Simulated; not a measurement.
Al2O3 (R-3): zone-centre phonons and dielectric response

Perturbation theory with PBEsol in a PAW code on the PBEsol cell, ground state and force constants on a 6×6×6 mesh. Calculated for a static, non-magnetic cell.

The symmetry is R-3 (No. 148, trigonal); conventional cell a = 4.814 Å, c = 13.445 Å, 9.00 Å³ an atom. Al is surrounded by 6 O at 1.92 Å; Al is surrounded by 6 O at 1.84–2.01 Å; O is surrounded by 4 Al at 1.84–2.01 Å.

```cif
data_structure
_symmetry_space_group_name_H-M 'R-3:H'
_symmetry_Int_Tables_number 148
_cell_length_a 4.8144
_cell_length_b 4.8144
_cell_length_c 13.4449
_cell_angle_alpha 90.000
_cell_angle_beta 90.000
_cell_angle_gamma 120.000
_cell_volume 269.88
loop_
_atom_site_label
_atom_site_type_symbol
_atom_site_symmetry_multiplicity
_atom_site_Wyckoff_symbol
_atom_site_fract_x
_atom_site_fract_y
_atom_site_fract_z
_atom_site_occupancy
Al1 Al 3 a 0.00000 0.00000 0.00000 1
Al2 Al 3 b 0.33333 0.66667 0.16667 1
Al3 Al 6 c 0.00000 0.00000 0.30673 1
O1 O 18 f 0.63327 0.97916 0.25836 1
```

Optical modes without the longitudinal term:
```csv
ω (cm⁻¹),degeneracy,"IR intensity, summed over the level ((D/Å)²/amu)"
275,1,2.12
322,1,0.00
322,2,5.41
373,2,21.21
373,2,0.00
437,1,36.12
456,2,0.00
509,2,30.44
514,2,0.00
520,1,0.00
525,1,4.03
562,2,67.59
585,1,0.00
623,1,0.02
676,2,0.00
689,2,4.46
707,1,12.07
725,1,0.00
```

The zone-centre optical frequencies run from 275 to 725 cm⁻¹, none imaginary (the rest of the zone wasn't tested). With the long-range field the highest mode reaches 871 cm⁻¹. Of the real levels 10 are infrared active, the strongest at 562 cm⁻¹.

ε∞: 3.23 along x and y, 3.08 along z. With the ions relaxed, ε⁰ is 9.7 along x and y, 9.1 along z. Born charges, averaged over directions: Al +2.77 to +3.08, O -1.92 e.

For comparison, on the r2SCAN cell the mean ε∞ is 2.96 with r2SCAN (ground state on 6×6×6; least gap 6.89 eV).

Run times: 7 timed runs behind this took 3.5 s to 1.8 min of wall time each (median 17 s), on 4 threads of Arm Neoverse V2. Among them: PBE band structure (10 atoms), 3.5 s; r2SCAN single point (10 atoms), 6.4 s; PBEsol relaxation (10 atoms), 10 s; PBE relaxation (10 atoms), 17 s; r2SCAN relaxation (10 atoms), 25 s; PBEsol phonon run, 1.8 min. Launch command: `dft run input.yaml --threads 4 --pin off --max-ram 6451MiB --backend cpu --events-out ev --progress --plain --runs-dir out`. Each time covers all that its run computed. The hosts were shared, and the program was a development build.
